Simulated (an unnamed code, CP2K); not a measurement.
## PtSn2: energy against volume and a worked fit

The structure is cubic, space group Fm-3m (No. 225). Conventional cell: a = 6.425 Å, b = 6.425 Å, c = 6.425 Å, α = 90.00°, β = 90.00°, γ = 90.00°. Around Pt (site symmetry m-3m) lie 8 Sn at 2.78 Å. Sn (site symmetry -43m) has 4 Pt at 2.78 Å as nearest neighbours.

The cell was scaled at fixed shape and fractions and run with CP2K, GTH_POTENTIALS Pt GTH-PADE-q18, Sn GTH-PADE-q4; TZVP-MOLOPT-PBE-GTH basis; LDA, k mesh 7 × 7 × 7 on the cell of 3 atoms, fermi-dirac occupations of 0.05 eV, no spin polarisation, no spin-orbit coupling. Energies are those that the program minimises, any entropy of the smearing included. For a metal such a mesh isn't converged to the digits shown.

```csv
V (Å³/atom),energy over the lowest row (meV/atom)
20.7762,1.55
21.2182,0.00
21.6603,5.89
22.1023,18.42
22.5444,?
22.9864,60.65
23.4285,89.11
```

Problem. Fit the third-order Birch-Murnaghan form, give V0, B0 and B′, and predict the energy left open.

Solution. With y = (V0/V)^(2/3), E = E0 + (9 V0 B0/16) [(y - 1)³ B′ + (y - 1)² (6 - 4y)]. Least squares through the rows shown give V0 = 21.0834 Å³/atom, E0 = -0.36 meV, B0 = 133.2 GPa (1 eV/Å³ = 160.218 GPa) and B′ = 4.47, with a largest miss of 0.02 meV. At V = 22.5444 the form with these constants gives 36.88 meV; the run gave 36.88 meV an atom. Other set-ups at this level, from all their volumes (Å³/atom, GPa): unnamed code, all-electron LAPW, scalar-relativistic: V0 21.930, B0 117.4.

Wall times with 3 atoms in the input: LDA equation of state in the unnamed code, 44 s on 2 threads of AMD EPYC 7R43 (Zen 3). The times give a sense of scale. The hosts were shared, and the unnamed code was a development build.
